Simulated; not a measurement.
Input and command of a calculation (plane waves; scalar-relativistic PAW potentials unless the input names others):

```yaml
crystal:
  lattice:
    - [0.0, 3.331873615, 3.331873615]
    - [3.331873615, 0.0, 3.331873615]
    - [3.331873615, 3.331873615, 0.0]
  atoms:
    - { symbol: Li, position: [0.5, 0.5, 0.5] }
    - { symbol: Li, position: [0.25, 0.25, 0.25] }
    - { symbol: Li, position: [0.75, 0.75, 0.75] }
    - { symbol: Sb, position: [0.0, 0.0, 0.0] }
kpoints:
  mp_grid: { grid: [8, 8, 8] }
hamiltonian:
  xc: pbesol
  pseudopotentials: { kind: paw, source: jth }
scf:
  occupations: { method: gaussian, width: 0.02 }
  mixing: { algorithm: msr1, beta: 0.05, ndim: 4 }
output:
  forces: true
  eigenvalues: true
  stress: true
```

```bash
dft run input.yaml --threads 1 --pin off --max-ram 1331MiB --backend cpu --events-out ev --progress --plain --runs-dir out
```

Abridged log:
```
Error: inconsistent input (hamiltonian.pseudopotentials.source, hamiltonian.xc, hamiltonian.pseudopotentials.xc_functional): this build's library has no table of `source: jth` for `kind: paw` and the PBEsol files: it has one for `kind: paw` and the PBE files, or for `kind: paw` and the LDA files. Leave `source` out
```

Apart from outputs and empty bands, the input differs from a reference run on usual settings in hamiltonian.xc: "pbe" → "pbesol"; hamiltonian.pseudopotentials: not typed → {"kind": "paw", "source": "jth"}; scf.mixing.algorithm: not typed → "msr1"; scf.mixing.beta: not typed → 0.05; scf.mixing.ndim: not typed → 4; basis.ecutwfc: 420 → not typed. The reference, at the same geometry (not necessarily relaxed), gave pressure -1.52 GPa, largest force 0.000 eV/Å, gap on the mesh 0.69 eV. The program refused this input.